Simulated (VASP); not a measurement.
# HfN: energy along a vibration (SMASS = -2)

HfN, R3m (no. 160), 2 atoms in the cell. R2SCAN, energy along a line of displacements; PAW potentials Hf_pv, N (PBE set).

Space group without the displacement: F-43m (no. 216); Mode: optical mode at Gamma along [111]; Step along the mode (Å): 0.02.

## Input

INCAR:
```
ALGO = Normal ; EDIFF = 1E-7
ENCUT = 520 ; IBRION = 0
ISMEAR = 1 ; ISYM = 0
IWAVPR = 11 ; KPAR = 2
LASPH = T ; LCHARG = F
LMIXTAU = T ; LREAL = F
LWAVE = F ; METAGGA = R2SCAN
NELMIN = 4 ; NSW = 9
POTIM = 1 ; PREC = Accurate
SIGMA = 0.15 ; SMASS = -2
```

KPOINTS:
```
Automatic mesh
0
Gamma
  8 8 8
  0 0 0
```

POSCAR:
```
HfN
1.0
    0.0000000000      2.4548220000      2.4548220000
    2.4548220000      0.0000000000      2.4548220000
    2.4548220000      2.4548220000      0.0000000000
Hf N
1 1
Direct
   -0.0006845427     -0.0006845427     -0.0006845427
    0.7587230685      0.7587230685      0.7587230685

    0.0008402152   0.0008402152   0.0008402152
   -0.0107067902  -0.0107067902  -0.0107067902
```

Commands:
```
cat potpaw_PBE.64/Hf_pv/POTCAR potpaw_PBE.64/N/POTCAR > POTCAR
mpirun -np 2 vasp_std > vasp.out
```

## Result

- Harmonic frequency (THz, negative if unstable): 15.38
- Force constant (eV/Å²): 12.56

Energy along the mode:

| Displacement (Å) | Energy (meV) |
|---|---|
| -0.080 | 46.021 |
| -0.060 | 25.420 |
| -0.040 | 10.801 |
| -0.020 | 2.487 |
| 0.000 | 0.000 |
| 0.020 | 2.220 |
| 0.040 | 8.942 |
| 0.060 | 20.444 |
| 0.080 | 36.371 |

OSZICAR:
```
N       E                     dE             d eps       ncg     rms          rms(c)
DAV:   1     0.321518227478E+01    0.32152E+01   -0.83758E+03  5728   0.128E+03
DAV:   2    -0.625656207172E+02   -0.65781E+02   -0.62579E+02  7804   0.258E+02
DAV:   3    -0.653595062331E+02   -0.27939E+01   -0.27707E+01  7192   0.462E+01
DAV:   4    -0.653903250899E+02   -0.30819E-01   -0.30771E-01  7132   0.532E+00
DAV:   5    -0.653909316522E+02   -0.60656E-03   -0.60625E-03  7874   0.611E-01    0.583E+01
DAV:   6    -0.570367409704E+02    0.83542E+01   -0.15436E+01  6706   0.301E+01    0.387E+01
DAV:   7    -0.584508418137E+02   -0.14141E+01   -0.78999E-01  6680   0.971E+00    0.214E+01
DAV:   8    -0.571767468226E+02    0.12741E+01   -0.64750E-01  6413   0.911E+00    0.349E+00
DAV:   9    -0.575871323770E+02   -0.41039E+00   -0.72335E-01  6086   0.917E+00    0.237E+00
DAV:  10    -0.576483731768E+02   -0.61241E-01   -0.10792E-01  6113   0.367E+00    0.154E+00
DAV:  11    -0.576272578425E+02    0.21115E-01   -0.57632E-03  6731   0.103E+00    0.413E-01
DAV:  12    -0.576699392710E+02   -0.42681E-01   -0.33058E-02  6245   0.202E+00    0.191E-01
[... left out ...]
DAV:   4    -0.576801044054E+02   -0.30177E-04   -0.12444E-03  6446   0.452E-01    0.618E-02
DAV:   5    -0.576802892243E+02   -0.18482E-03   -0.52664E-04  5975   0.309E-01    0.279E-02
DAV:   6    -0.576805343128E+02   -0.24509E-03   -0.14021E-04  6290   0.159E-01    0.112E-02
DAV:   7    -0.576805406815E+02   -0.63687E-05   -0.14923E-05  6754   0.496E-02    0.549E-03
DAV:   8    -0.576805483982E+02   -0.77166E-05   -0.49419E-06  6428   0.313E-02    0.300E-03
DAV:   9    -0.576805491702E+02   -0.77203E-06   -0.35485E-07  6902   0.973E-03    0.994E-04
DAV:  10    -0.576805493222E+02   -0.15201E-06   -0.51180E-08  4157   0.333E-03    0.660E-04
DAV:  11    -0.576805493213E+02    0.96179E-09   -0.38663E-08  3493   0.221E-03
      9 T=  2082. E= -.57411438E+02 F= -.57680549E+02 E0= -.57680807E+02  EK= 0.26911E+00 SP= 0.00E+00 SK= 0.00E+00
```

VASP 6.6.1 took 1151 s on 2 cores (Intel Xeon Platinum 8259CL @ 2.50GHz (Skylake/Cascade Lake)), a shared host.
